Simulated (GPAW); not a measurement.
# Pb (Fm-3m) in GPAW: notebook, part 2 of 2

GPAW 26.7.0.

## (4) Equation of state, BLYP

File run.py:

```python
from ase.eos import EquationOfState
from ase.io import Trajectory, read
from ase.units import GPa
from gpaw import GPAW, PW, setup_paths

setup_paths.insert(0, '.')

atoms = read('Pb.xyz')

traj = Trajectory('eos.traj', 'w')
volumes, energies = [], []
for x in [0.94, 0.96, 0.98, 1.0, 1.02, 1.04, 1.06]:
    a = atoms.copy()
    a.set_cell(atoms.cell * x**(1 / 3), scale_atoms=True)
    calc = GPAW(mode=PW(600),
                xc='BLYP',
                kpts={'size': (9, 9, 9), 'gamma': True},
                occupations={'name': 'fermi-dirac', 'width': 0.05},
                nbands=14,
                convergence={'density': 1e-05, 'energy': 1e-05},
                eigensolver='davidson',
                maxiter=150,
                txt=f'eos-{x:.2f}.txt')
    a.calc = calc
    energies.append(a.get_potential_energy(force_consistent=True))
    volumes.append(a.get_volume())
    p = -a.get_stress()[:3].mean() / GPa
    calc.write(f'eos-{x:.2f}.gpw')
    traj.write(a)
    print(f'{x:.2f} {volumes[-1]:10.4f} A^3 {energies[-1]:14.6f} eV {p:9.3f} GPa', flush=True)

v0, e0, B = EquationOfState(volumes, energies, eos='birchmurnaghan').fit()
print(f'V0 = {v0:.4f} A^3, E0 = {e0:.6f} eV, B0 = {B / GPa:.2f} GPa')
```

File Pb.xyz:

```xyz
1
Lattice="0.0000000000 2.4750200000 2.4750200000 2.4750200000 0.0000000000 2.4750200000 2.4750200000 2.4750200000 0.0000000000" Properties=species:S:1:pos:R:3 pbc="T T T"
Pb     0.0000000000      0.0000000000      0.0000000000
```

Potentials or basis: PAW data sets generated in the run's folder for this functional, pw.

Command:

```
$ gpaw-setup -f BLYP Pb
$ OMP_NUM_THREADS=1 python run.py
```

The program printed:

```text
__  _  _
 | _ |_)|_||  |
 |__||  | ||/\| - 26.7.0

Input parameters:
  mode=PW(ecut=600.0),
  convergence={'density': 1e-05, 'energy': 1e-05},
  eigensolver=Davidson(niter=2),
  kpts=MonkhorstPack(size=(9, 9, 9), gamma=True),
  maxiter=150,
  nbands=14,
  occupations=Occupations(name='fermi-dirac', width=0.05),
  xc=XC(name='BLYP')

Diagonalizing LCAO Hamiltonian
Converting LCAO to pw mode

       Pb

Atoms  # Å, Bohr magnetons
|   | symbol |        x |        y |        z |    initial magnetic moments |
|---|--------|----------|----------|----------|-----------------------------|
| 0 |     Pb | 0.000000 | 0.000000 | 0.000000 | ( 0.0000,  0.0000,  0.0000) |

Unit cell  # Å
| periodic |        x |        y |        z |  lengths |    angles |
|----------|----------|----------|----------|----------|-----------|
|      yes | 0.000000 | 2.441570 | 2.441570 | 3.452901 | 60.000000 |
|      yes | 2.441570 | 0.000000 | 2.441570 | 3.452901 | 60.000000 |
|      yes | 2.441570 | 2.441570 | 0.000000 | 3.452901 | 60.000000 |

Number of symmetries: 48
Symmetry operations  # r_c * U_cc + t_c -> r_c
|    | kind |            matrix            |
|----|------|------------------------------|
|  0 |  σ   |  1, 0, 0,  1, 0,-1,  1,-1, 0 |
|  1 |  C2  |  1, 0, 0,  1,-1, 0,  1, 0,-1 |
|  2 |  E   |  1, 0, 0,  0, 1, 0,  0, 0, 1 |
|  3 |  σ   |  1, 0, 0,  0, 0, 1,  0, 1, 0 |
|  4 |  C4  |  1, 0,-1,  1, 0, 0,  1,-1, 0 |
|  5 |  S6  |  1, 0,-1,  1,-1, 0,  1, 0, 0 |
|  6 |  σ   |  1, 0,-1,  0, 1,-1,  0, 0,-1 |
|  7 |  C3  |  1, 0,-1,  0, 0,-1,  0, 1,-1 |
|  8 |  S6  |  1,-1, 0,  1, 0, 0,  1, 0,-1 |
|  9 |  C4  |  1,-1, 0,  1, 0,-1,  1, 0, 0 |
| 10 |  C3  |  1,-1, 0,  0,-1, 1,  0,-1, 0 |
| 11 |  σ   |  1,-1, 0,  0,-1, 0,  0,-1, 1 |
| 12 |  σ   |  0, 1, 0,  1, 0, 0,  0, 0, 1 |
| 13 |  C4  |  0, 1, 0,  0, 1,-1, -1, 1, 0 |
| 14 |  C3  |  0, 1, 0,  0, 0, 1,  1, 0, 0 |
| 15 |  S6  |  0, 1, 0, -1, 1, 0,  0, 1,-1 |
| 16 |  C2  |  0, 1,-1,  1, 0,-1,  0, 0,-1 |
| 17 |  σ   |  0, 1,-1,  0, 1, 0, -1, 1, 0 |
| 18 |  S4  |  0, 1,-1,  0, 0,-1,  1, 0,-1 |
| 19 |  C4  |  0, 1,-1, -1, 1, 0,  0, 1, 0 |
| 20 |  C3  |  0, 0, 1,  1, 0, 0,  0, 1, 0 |
| 21 |  σ   |  0, 0, 1,  0, 1, 0,  1, 0, 0 |
| 22 |  S6  |  0, 0, 1,  0,-1, 1, -1, 0, 1 |
| 23 |  C4  |  0, 0, 1, -1, 0, 1,  0,-1, 1 |
| 24 |  S4  |  0, 0,-1,  1, 0,-1,  0, 1,-1 |
| 25 |  C3  |  0, 0,-1,  0, 1,-1,  1, 0,-1 |
| 26 |  C2  |  0, 0,-1,  0,-1, 0, -1, 0, 0 |
| 27 |  S6  |  0, 0,-1, -1, 0, 0,  0,-1, 0 |
| 28 |  S4  |  0,-1, 1,  1,-1, 0,  0,-1, 0 |
| 29 |  C4  |  0,-1, 1,  0, 0, 1, -1, 0, 1 |
| 30 |  C2  |  0,-1, 1,  0,-1, 0,  1,-1, 0 |
| 31 |  σ   |  0,-1, 1, -1, 0, 1,  0, 0, 1 |
| 32 |  C3  |  0,-1, 0,  1,-1, 0,  0,-1, 1 |
| 33 |  S6  |  0,-1, 0,  0, 0,-1, -1, 0, 0 |
| 34 |  S4  |  0,-1, 0,  0,-1, 1,  1,-1, 0 |
| 35 |  C2  |  0,-1, 0, -1, 0, 0,  0, 0,-1 |
| 36 |  C2  | -1, 1, 0,  0, 1, 0,  0, 1,-1 |
| 37 |  S6  | -1, 1, 0,  0, 1,-1,  0, 1, 0 |
| 38 |  S4  | -1, 1, 0, -1, 0, 1, -1, 0, 0 |
| 39 |  C3  | -1, 1, 0, -1, 0, 0, -1, 0, 1 |
| 40 |  S6  | -1, 0, 1,  0, 0, 1,  0,-1, 1 |
| 41 |  C2  | -1, 0, 1,  0,-1, 1,  0, 0, 1 |
| 42 |  C3  | -1, 0, 1, -1, 1, 0, -1, 0, 0 |
| 43 |  S4  | -1, 0, 1, -1, 0, 0, -1, 1, 0 |
| 44 |  C2  | -1, 0, 0,  0, 0,-1,  0,-1, 0 |
| 45 |  i   | -1, 0, 0,  0,-1, 0,  0, 0,-1 |
| 46 |  σ   | -1, 0, 0, -1, 1, 0, -1, 0, 1 |
| 47 |  C2  | -1, 0, 0, -1, 0, 1, -1, 1, 0 |

BZ-sampling:
  Number of BZ points: 729
  Number of IBZ points: 35

  Monkhorst-Pack size: [9, 9, 9]
  Monkhorst-Pack shift: [0, 0, 0]

K-points  # in reciprocal-cell coordinates
|     |                                coordinates |     weight |
|-----|--------------------------------------------|------------|
|   0 | (  0.00000000,   0.00000000,   0.00000000) | 0.00137174 |
|   1 | (  0.11111111,   0.11111111,   0.00000000) | 0.00823045 |
|   2 | (  0.11111111,   0.11111111,   0.11111111) | 0.01097394 |
|   3 | (  0.22222222,   0.11111111,   0.11111111) | 0.01646091 |
|   4 | (  0.22222222,   0.22222222,   0.00000000) | 0.00823045 |
|   5 | (  0.22222222,   0.22222222,   0.11111111) | 0.03292181 |
|   6 | (  0.22222222,   0.22222222,   0.22222222) | 0.01097394 |
|   7 | (  0.33333333,   0.22222222,   0.11111111) | 0.03292181 |
|   8 | (  0.33333333,   0.22222222,   0.22222222) | 0.03292181 |
|   9 | (  0.33333333,   0.33333333,  -0.33333333) | 0.01646091 |
| ... |                                            |            |
|  34 | (  0.44444444,   0.44444444,   0.44444444) | 0.01097394 |

Plane wave coefficients: 984
Cutoff: 600.0 eV

Spin-components: 1 (collinear spins)
Bands:           14
Projectors:      6
Spin-degeneracy: 2
Datatype:        complex128

Parallelization:
  kpt:    1
  domain: 1
  band:   1

Density:
  Valence electrons: 14.0
  Components: 1
  Grid points: [20 20 20]
  Charge: 0.0  # |e|

Potential:
  Grid points: [20 20 20]

species:
  Pb:
    name:    Lead
    Z:       82.0
    valence: 14
    core:    68
    charge:  0.0  # [|e|]
    compensation charges:
      type: gauss
      rc: 0.38  # [Å]
      lmax: 2
    cutoffs:
      filter: 2.36  # [Å]
      core: 2.43  # [Å]
    projectors
    | kind |    occ | energy [eV] | rcut [Å] |
    |------|--------|-------------|----------|
    |   6s |  2.000 |     -11.882 |    1.259 |
    |   6p |  2.000 |      -3.433 |    1.275 |
    |   5d | 10.000 |     -20.985 |    1.217 |
    |    s |        |      15.329 |    1.259 |
    |    p |        |      23.778 |    1.275 |
    |    d |        |       6.227 |    1.217 |

    Using partial waves for Pb as LCAO basis

Reference energy: -567303.352996  # eV

eigensolver:
  Davidson
  Converge bands: occupied
  niter=2

density mixing:
  MSR1-Mixer
  Pratt-step length: 0.05
  Maximum mixing coefficient: 0.75
  Old densities: 10
  SVD Regularization: 0.005
  Good broyden scale: 1.0
  Trust region scale: 1.0
  Backstep threshold: 4.0
  History deletion threshold: 6.0
  Fourier metric: weight=20.0, sigma=0.015

occupation numbers:
  Fermi-Dirac:
    width: 0.0500  # eV

poisson solver:
  ecut: 4800.0  # eV

xc functional:
  name: BLYP with 2 nearest neighbor stencil

convergence criteria:
- Maximum integral of absolute [dens]ity change: 1e-05 electrons / valence electron
- Maximum [total energy] change in last 3 cyles: 1e-05 eV / valence electron
- Maximum integral of absolute [eigenst]ate change: 4e-08 eV^2 / valence electron
maximum number of iterations: 150

SCF iterations
|iter     | |      energy | eigst |  dens |
|---------|-|-------------|-------|-------|
|iter:   1| |   -3.016382 | -0.16 |       |
|iter:   2| |   -3.019273 | -1.81 | -1.89 |
|iter:   3| |   -3.014108 | -2.27 | -1.91 |
|iter:   4| |   -3.012442 | -3.83 | -2.39 |
|iter:   5| |   -3.012516 | -4.10 | -2.70 |
|iter:   6| |   -3.012519c| -4.99 | -3.84 |
|iter:   7| |   -3.012521c| -5.74 | -4.17 |
|iter:   8| |   -3.012521c| -6.74 | -4.53 |
|iter:   9| |   -3.012521c| -6.93 | -5.17c|
|iter:  10| |   -3.012521c| -7.96c| -5.55c|

Converged in 10 steps
Energy contributions relative to reference atoms: (reference = -567303.352996)

Energy contributions:
  Kinetic:          12.240658
  Coulomb:         -11.703173
  Zero:              0.120838
  External:          0.000000
  Xc:               -3.669260
  Entropy:          -0.003167
  Spinorbit:         0.000000
  ----------------------------
  Free energy:      -3.014104
  Extrapolated:     -3.012521

dipole moment: (-20.747388, -20.747388, -20.747388)  # |e|*Ang

Fermi level: 8.421
Eigenvalues  # (at kpt = [0.000, 0.000, 0.000])
| band index |      eig [eV] | occ [0-2] |
|------------|---------------|-----------|
|          0 |        -8.565 |     2.000 |
|          1 |        -8.565 |     2.000 |
|          2 |        -8.565 |     2.000 |
|          3 |        -8.405 |     2.000 |
|          4 |        -8.405 |     2.000 |
|          5 |        -3.465 |     2.000 |
|          6 |        16.090 |     0.000 |
|          7 |        16.090 |     0.000 |
|          8 |        16.090 |     0.000 |
|          9 |        18.740 |     0.000 |
|         10 |        20.915 |     0.000 |
|         11 |        21.488 |     0.000 |
|         12 |        21.489 |     0.000 |
|         13 |        23.564 |     0.000 |

No gap
No difference between direct/indirect transitions

Stress tensor  # eV/Ang^3
|         x |         y |         z |
|-----------|-----------|-----------|
| -0.051297 | -0.000000 |  0.000000 |
| -0.000000 | -0.051297 |  0.000000 |
|  0.000000 |  0.000000 | -0.051297 |

# Writing to eos-0.96.gpw (mode='')
```

What came out:

```yaml
Equilibrium_volume: "34.71 Å³/atom (rough: see the caveat)"
Bulk_modulus: 29 GPa (rough)
```

Energy against volume, from the lowest point:
```tsv
volume (Å³/atom)	energy (meV/atom)
28.503	132.77
29.110	98.78
29.716	70.29
30.323	46.69
30.929	27.45
31.535	11.83
32.142	0.00
```

Caveat: the minimum lies near or beyond the end of the volumes run.

## (5) Band structure, PBE

File run.py:

```python
from ase.dft.bandgap import bandgap
from ase.io import read, write
from ase.units import GPa
from gpaw import GPAW, PW, setup_paths

setup_paths.insert(0, '.')

atoms = read('Pb.xyz')

calc = GPAW(mode=PW(600),
            xc='PBE',
            kpts={'size': (9, 9, 9), 'gamma': True},
            occupations={'name': 'fermi-dirac', 'width': 0.05},
            nbands=14,
            convergence={'density': 1e-05, 'energy': 1e-05},
            maxiter=150,
            txt='gpaw.txt')
atoms.calc = calc
energy = atoms.get_potential_energy()
forces = atoms.get_forces()
stress = atoms.get_stress()
calc.write('gs.gpw')
write('result.traj', atoms)
print(f'Energy: {energy:.6f} eV')
print('Forces (eV/A):')
print(forces.round(4))
print('Stress (GPa):', (stress / GPa).round(3))
print('Fermi level:', round(calc.get_fermi_level(), 4), 'eV')
print(f'Gap: {bandgap(calc)[0]:.4f} eV, direct: {bandgap(calc, direct=True)[0]:.4f} eV')

path = atoms.cell.bandpath('GXWKGLUWLK,UX', npoints=60, eps=1e-4)
bs_calc = calc.fixed_density(kpts=path, symmetry='off', nbands=23,
                             convergence={'bands': 'CBM+6.0', 'eigenstates': 1e-6}, txt='bands.txt')
bs = bs_calc.band_structure()
bs.write('bs.json')
print(f'Gap on the path: {bandgap(bs_calc)[0]:.4f} eV')
```

Pb.xyz is that of step 4.

Command:

```
$ gpaw-setup -f PBE Pb
$ OMP_NUM_THREADS=1 python run.py
```

It converged, with:

- Free energy: -3.8218 eV
- Pressure: 2.0 GPa
- Band gap along the path: none (metal or under the smearing width)

Levels at the corners of the path, in eV from the Fermi level:
```csv
point,band 3,band 4,band 5,band 6,band 7,band 8,band 9,band 10
Γ,-16.91,-16.77,-16.77,-11.54,7.54,7.54,7.54,9.99
X,-16.65,-16.60,-16.60,-6.47,-3.13,2.18,2.18,5.56
W,-16.85,-16.72,-16.60,-6.36,-1.23,-1.23,0.41,11.00
K,-16.71,-16.70,-16.65,-6.55,-2.14,-1.08,3.11,6.64
Γ,-16.91,-16.77,-16.77,-11.54,7.54,7.54,7.54,9.99
L,-16.90,-16.64,-16.64,-7.89,-4.06,5.71,5.71,9.45
U,-16.71,-16.70,-16.65,-6.55,-2.14,-1.08,3.11,6.64
W,-16.85,-16.72,-16.60,-6.36,-1.23,-1.23,0.41,11.00
L,-16.90,-16.64,-16.64,-7.89,-4.06,5.71,5.71,9.45
K,-16.71,-16.70,-16.65,-6.55,-2.14,-1.08,3.11,6.64
U,-16.71,-16.70,-16.65,-6.55,-2.14,-1.08,3.11,6.64
X,-16.65,-16.60,-16.60,-6.47,-3.13,2.18,2.18,5.56
```

Caveat: spin-orbit coupling is left out, which moves the levels of the heavy elements.

## (6) Equation of state, BP86+D4

File run.py:

```python
from ase.calculators.mixing import SumCalculator
from ase.eos import EquationOfState
from ase.io import Trajectory, read
from ase.units import GPa
from dftd4.ase import DFTD4
from gpaw import GPAW, PW, setup_paths

setup_paths.insert(0, '.')

atoms = read('POSCAR')

traj = Trajectory('eos.traj', 'w')
volumes, energies = [], []
for x in [0.94, 0.96, 0.98, 1.0, 1.02, 1.04, 1.06]:
    a = atoms.copy()
    a.set_cell(atoms.cell * x**(1 / 3), scale_atoms=True)
    calc = GPAW(mode=PW(600),
                xc='GGA_X_B88+GGA_C_P86',
                kpts={'size': (9, 9, 9), 'gamma': True},
                occupations={'name': 'fermi-dirac', 'width': 0.05},
                nbands=14,
                convergence={'density': 1e-05, 'energy': 1e-05},
                maxiter=150,
                txt=f'eos-{x:.2f}.txt')
    a.calc = SumCalculator([calc, DFTD4(method='bp')])
    energies.append(a.get_potential_energy())
    volumes.append(a.get_volume())
    p = -a.get_stress()[:3].mean() / GPa
    calc.write(f'eos-{x:.2f}.gpw')
    traj.write(a)
    print(f'{x:.2f} {volumes[-1]:10.4f} A^3 {energies[-1]:14.6f} eV {p:9.3f} GPa', flush=True)

v0, e0, B = EquationOfState(volumes, energies, eos='birchmurnaghan').fit()
print(f'V0 = {v0:.4f} A^3, E0 = {e0:.6f} eV, B0 = {B / GPa:.2f} GPa')
```

File POSCAR:

```
Pb
1.0
    0.0000000000      2.4750200000      2.4750200000
    2.4750200000      0.0000000000      2.4750200000
    2.4750200000      2.4750200000      0.0000000000
Pb
1
Direct
    0.0000000000      0.0000000000      0.0000000000
```

Potentials or basis: PAW data sets generated in the run's folder for this functional, pw.

Command:

```
$ gpaw-setup -f GGA_X_B88+GGA_C_P86 Pb
$ OMP_NUM_THREADS=1 python run.py
```

The run converged. Its results:

```
Equilibrium volume                      : 29.23 Å³/atom
Bulk modulus                            : 53 GPa
Pressure derivative of the bulk modulus : 5.4
```

Energy against volume, from the lowest point:
```csv
volume (Å³/atom),energy (meV/atom)
28.503,3.01
29.110,0.00
29.716,1.22
30.323,6.14
30.929,14.37
31.535,25.36
32.142,38.91
```

The run has no spin-orbit coupling, so splittings on Pb are missing.

## (7) Summary

```csv
task,level,potentials or basis,eigensolver,band path,band points,V0 of scaled cells (Å³/atom),B0 (GPa)
equation of state,PBEsol+D3(BJ),"PAW data sets generated in the run's folder for this functional, pw",-,-,-,-,-
equation of state,PBE+D4,"GPAW PAW data sets (gpaw-data 1.2.1), pw",-,-,-,30.22,48
equation of state,BLYP,"PAW data sets generated in the run's folder for this functional, pw",davidson,-,-,-,-
band structure,PBE,"PAW data sets generated in the run's folder for this functional, pw",-,"GXWKGLUWLK,UX",60,-,-
equation of state,BP86+D4,"PAW data sets generated in the run's folder for this functional, pw",-,-,-,29.23,53
```

Alike in all rows: no spin polarisation; cell as given; k mesh 9 × 9 × 9; cutoff (eV) 600; smearing fermi-dirac 0.05 eV.

Caveats: the minimum lies near or beyond the end of the volumes run (some runs); spin-orbit coupling is left out, which moves the levels of the heavy elements (some runs).

Total energies depend on the potentials used, so only differences within one code and one set of settings carry meaning.

## (8) Comparison with measurements

Step 3. The cell as given is a measured one (30.32 Å³/atom); PBE+D4 puts the equilibrium volume -0.3 % from it, thermal expansion not counted.

Step 6. The cell as given is a measured one (30.32 Å³/atom); BP86+D4 puts the equilibrium volume -3.6 % from it, thermal expansion not counted.
